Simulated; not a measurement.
**Could SrAs2Ru2 exist in this structure?**

Plane-wave DFT with scalar-relativistic PAW potentials. The crystal relaxes under PBE to I4/mmm with a = 4.202 Å, c = 11.384 Å, 20.10 Å³/atom. No spin polarisation.

Space group I4/mmm (No. 139). a = 4.202 Å, b = 4.202 Å, c = 11.384 Å, α = 90.00°, β = 90.00°, γ = 90.00°
```csv
atom,site,symmetry,x,y,z
Sr,2a,4/mmm,0.0000,0.0000,0.0000
As,4e,4mm,0.5000,0.5000,0.1419
Ru,4d,-4m2,0.5000,0.0000,0.2500
```

Problem. Test it against the elements, against displacements at the zone centre and against strain.

Solution.
- Energy over the elements: -0.657 eV/atom (PBE, standard states in the same functional, gases uncorrected)
- Optical modes at Γ: all 12 real, 107 to 285 cm⁻¹ (LDA, no gap at this level, so no LO-TO term)
- Least eigenvalue of the elastic tensor: 41 GPa (LDA, smearing 0.15 eV on a cell relaxed with it; where the run has no gap this value hangs on mesh and smearing)

It passes all three tests. So it is a local minimum against everything tried and bound against the elements. Modes at other wave vectors, other structures and decomposition into other compounds weren't tested here. The modes and the tensor belong to cells relaxed at their own level (18.51 Å³/atom for the tensor), not to the cell shown; modes and shear constants soften as a cell grows, so the larger cell shown may fail a test that the smaller one passes.

Cost: 3 runs of about 2.1 core-hours in all, on Arm Neoverse V1, Intel Xeon Processor @ 2.50GHz (Skylake/Cascade Lake) (shared hosts).